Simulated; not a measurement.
Crystal: Ca3PbO.

```xyz
5
Lattice="4.8470 0.0000 0.0000 0.0000 4.8470 0.0000 0.0000 0.0000 4.8470" Properties=species:S:1:pos:R:3 pbc="T T T"
Pb    0.0000    0.0000    0.0000
Ca    2.4235    2.4235    0.0000
Ca    2.4235    0.0000    2.4235
Ca    0.0000    2.4235    2.4235
O     2.4235    2.4235    2.4235
```

Base run:

* Program: an electronic-structure code
* Functional: PBEsol
* Potentials or basis: built-in PAW
* Cutoff: 420 eV (not typed: the program's choice for these potentials)
* k mesh: 6 × 6 × 6
* Occupations: fermi-dirac, width 0.05 eV
* Spin: spin-orbit coupling, no magnetisation

Its results: band gap on the k mesh 0.20 eV, indirect (least direct gap 0.25 eV); pressure -1.8 GPa.

Task: The run is repeated on the same cell with these changes: spin from spin-orbit coupling, no magnetisation to no spin polarisation; potential files from those of the base run to others of the same set. What comes out?

Result: Band gap on the k mesh none (metal or under the smearing width); pressure -1.6 GPa.

Caveats: the PAW data sets come from PBE, with cores solved anew for the run's functional, which leaves a small shift of forces and pressure; the k mesh misses the band edges, so the gap on the mesh is wider than the one along the path (some runs); spin-orbit coupling is left out, which moves the levels of the heavy elements (some runs).

Wall times with 5 atoms in the input: PBEsol band structure, 12 s; PBEsol band structure with spin-orbit coupling, 80 s. They ran on 2 threads of Arm Neoverse V1. Launch command: `dft run input.yaml --threads 2 --pin off --max-ram 5632MiB --backend cpu --events-out ev --progress --plain --runs-dir out`. Each time covers all that its run computed. The hosts were shared, so the times are rough. The program was a development build.
